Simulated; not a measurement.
**MoPdRu2: what symmetry allows forces and stress to be**

```
CELL_PARAMETERS angstrom
2.79182 0.00000 0.00000
-1.39591 2.41779 0.00000
0.00000 0.00000 8.15311
ATOMIC_POSITIONS crystal
Mo 0.00000 0.00000 0.99975
Ru 0.66667 0.33333 0.26057
Ru 0.66667 0.33333 0.74963
Pd 0.00000 0.00000 0.49006
```

Theory: DFT PBE, scalar-relativistic, plane waves, PAW.

Settings: cutoff 420 eV, Γ-centred mesh 15×15×6 on the computed 4-atom cell, Gaussian smearing of 0.10 eV; no spin polarisation.

This distorted cell has space group P3m1, with 6 operations.

Problem. Without a calculation: in which directions can each atom feel a force?

Solution. A force must be left unchanged by every operation that keeps its atom in place, so it lies in the space that those operations leave fixed. Atoms that the group maps onto each other feel forces of one size.
| atom | site symmetry | operations at the site | equivalent to atom | allowed force (Cartesian) |
| --- | --- | --- | --- | --- |
| Mo1 | 3m. | 6 | 1 | along (0.00, 0.00, 1.00) |
| Ru2 | 3m. | 6 | 2 | along (0.00, 0.00, 1.00) |
| Ru3 | 3m. | 6 | 3 | along (0.00, 0.00, 1.00) |
| Pd4 | 3m. | 6 | 4 | along (0.00, 0.00, 1.00) |

That leaves 4 independent force components of 12, tied by 1 condition that the forces sum to zero, so 3 remain. A relaxation in this cell that keeps the symmetry moves the atoms in these directions alone.

Problem. And the stress tensor?

Solution. It must be invariant under the point group, which leaves 2 independent components: yz, xz, xy vanish; xx = yy.

Problem. Do the computed values obey this?

Solution. Yes. Forces (eV/Å):
```
Mo1  0.000  0.000  0.417
Ru2  0.000  0.000 -3.485
Ru3  0.000  0.000  0.307
Pd4  0.000  0.000  2.761
```

Stress (GPa, compression positive, xx yy zz yz xz xy): 13.04 13.04 42.68 0.00 0.00 0.00. The program imposes the same operations on density, forces and stress, so this confirms the analysis and is no independent test of the calculation.

Spin polarisation was left out, and a magnetic state may lie lower.

The PBE single point behind this (4 atoms in its input) needed 13 s (wall time) on one thread (processor not recorded). The program was a development build.
